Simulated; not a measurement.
Write the native input for the program that does the following.

| Item | Value |
| --- | --- |
| Task | single point |
| Functional | PBE |
| Potentials or basis | built-in PAW |
| Cutoff | 420 eV (not typed: the program's choice for these potentials) |
| k mesh | 11 × 11 × 11 |
| Occupations | fermi-dirac, width 0.05 eV |
| Spin | no spin polarisation |

GaN:

```
Ga N
1.0
     0.00000    2.13524    2.13524
     2.13524    0.00000    2.13524
     2.13524    2.13524    0.00000
Ga N
1 1
Direct
  0.99088 0.01270 0.00046
  0.50396 0.47692 0.50619
```

The cell comes from a database or a generator and needn't be the stable form of this composition.

The cell isn't the ideal one: atoms moved at random, drawn with an rms of 0.05 Å.

These files were run (other wordings do the same):

input.yaml

```yaml
crystal:
  lattice:
    - [0.0, 2.135235, 2.135235]
    - [2.135235, 0.0, 2.135235]
    - [2.135235, 2.135235, 0.0]
  atoms:
    - { symbol: Ga, position: [-0.009117, 0.012703, 0.000456] }
    - { symbol: "N", position: [0.503965, 0.476921, 0.506192] }
hamiltonian:
  xc: pbe
  pseudopotentials: { kind: paw }
kpoints:
  mp_grid: { grid: [11, 11, 11] }
scf:
  occupations: { method: fermi_dirac, width: 0.05 }
output:
  forces: true
  stress: true
  eigenvalues: true
```

Potentials or basis: built-in PAW.

The run is started by

```bash
$ dft run input.yaml --threads 1 --pin off --max-ram 2560MiB --backend cpu --events-out ev --progress --plain --runs-dir out
```

It gave:

```
Pressure               : 0.5 GPa
Largest force          : 0.171 eV/Å
Band gap on the k mesh : 0.56 eV, indirect (least direct gap 2.33 eV)
```

Caveat: odd divisions of the mesh miss points on the zone boundary, where band edges often lie, so the gap on the mesh can be too wide; the pressure holds a Pulay correction of +0.6 GPa for the finite cutoff.

Wall time 28 s on 1 thread of Arm Neoverse N1, with other jobs on the host, peak memory 0.48 GiB.
